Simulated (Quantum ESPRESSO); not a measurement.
## CSO under changes of volume

One of the cells (26.051 Å³/atom); the others are scaled copies at fixed shape and fractional positions:

```
S O C
1.0
     2.60072   -3.62786    0.00000
     2.60072    3.62786    0.00000
    -0.93099    0.00000    4.14162
S O C
1 1 1
Direct
  0.31168 0.31168 0.99850
  0.78374 0.78374 0.43643
  0.58039 0.58039 0.24835
```

The cell comes from a database or a generator and needn't be the stable form of this composition.

* Program: Quantum ESPRESSO 7.5
* Functional: r2SCAN
* Potentials or basis: SG15 PBE 1.2
* Cutoff: 1197 eV
* Density cutoff: 4789 eV
* k mesh: 4 × 4 × 4
* Occupations: fermi-dirac, width 0.05 eV
* Spin: no spin polarisation

```csv
volume (Å³/atom),energy over the lowest point (meV/atom),pressure (GPa),gap on the mesh (eV)
24.488,?,?,?
25.009,0.57,0.8,5.52
25.530,0.00,-0.5,5.46
26.051,3.64,-1.7,5.41
26.572,11.08,-2.9,5.35
27.093,21.97,-3.9,5.29
27.614,35.97,-4.8,5.24
```

Q: What does the run at 24.488 Å³/atom give?

A: Energy over the lowest point 5.78 meV/atom; pressure 2.3 GPa; gap on the mesh 5.58 eV.

Worked out: A Birch-Murnaghan fit of order 3 (a polynomial in V^(-2/3)) to the other rows has its minimum at 25.33 Å³/atom with B0 = V·E''(V) = 65 GPa and B' = 3.9 at fixed shape and positions, which overstates the stiffness. It gives 5.79 meV/atom at 24.488 Å³/atom, against the run's 5.78, and -dE/dV = 2.4 GPa, against 2.3. A straight line through the other rows of the gap, of slope -2.84 eV per unit of ln V, extrapolates to 5.58 eV, against the run's 5.58.

Energies are extrapolated to zero smearing.

Caveats: the potentials were made for another functional, which shifts forces and pressure.

A mesh can miss the band edges.

Cost: 7 timed runs behind this (r2SCAN single point; inputs of 3 atoms) needed 94 s to 1.8 min of wall time each (median 1.7 min), on 2 MPI ranks of Intel Xeon Platinum 8488C (Sapphire Rapids). Launch command: `OMP_NUM_THREADS=1 mpirun -n 2 pw.x -nk 2 -in pw.in > pw.out`. The hosts were shared, so the times are rough.
